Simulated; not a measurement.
## 209Bi nuclear quadrupole resonance in Bi₁₂PbO₂₀

Cell: a measured structure from the Crystallography Open Database (COD), its atoms then relaxed with PBE in this cell.

Space group I23 (No. 197); a = 10.2920 Å.

```
site  Wyckoff  site symmetry       x       y       z
  Bi      24f              1  0.1759  0.3212  0.0144
  Pb       2a            23.  0.0000  0.0000  0.0000
 O14       8c            .3.  0.1866  0.1866  0.1866
 O18      24f              1  0.1332  0.2469  0.4906
 O30       8c            .3.  0.3827  0.3827  0.3827
```

One atom of each set is listed; the run and its k-mesh use a cell of 33 atoms with edges of 8.91, 8.91, 8.91 Å.

All values are calculated (DFT, PBE, plane waves and PAW, scalar-relativistic, 420 eV cutoff, Γ-centred 3×3×3 k-points, Fermi–Dirac smearing 0.02 eV), not measured.

209Bi: I = 9/2, Q = -516.0 mb (year-2017 value). Static lattice, zero field.

(1) The simulated lines lie at 37.1, 49.4, 77.2, 86.5, 103.6 MHz. What are |C_Q|, η and |V_zz| at Bi?

Answers

(1) For I = 9/2 and η = 0 the lines are |C_Q|/24 times 1, 2, 3 and 4; η shifts the lowest up most. At large η the states mix, and weaker lines appear at sums of the main ones; lines under 5 % of the strongest are left out. Here |C_Q| = 625 MHz, η = 0.24 and |V_zz| = 50.1 × 10²¹ V/m². The calculation gives V_zz negative; the lines don't show the sign. The site has 5 O at 2.10–2.57 Å.

At Bi V_zz points towards the open side of its shell (within 10°).

Spin–orbit coupling is left out, which by the program's warning shifts gradients at and beside heavy atoms such as Bi by some per cent, and by up to a factor of two. Newer work puts Q(²⁰⁹Bi) near −420 mb, which would lower these couplings by about a fifth. The database positions were far from equilibrium, so the relaxed structure may not be the compound's real one.

Time and hardware: the run behind this (33 atoms in its input) took 8 min of wall time on one thread of Arm Neoverse V1, with a peak memory of 1.2 GiB. The command was `dft run input.yaml --threads 1 --pin off --max-ram 3072MiB --backend cpu --events-out ev --progress --plain --runs-dir out`. The host was shared, and the program was a development build.
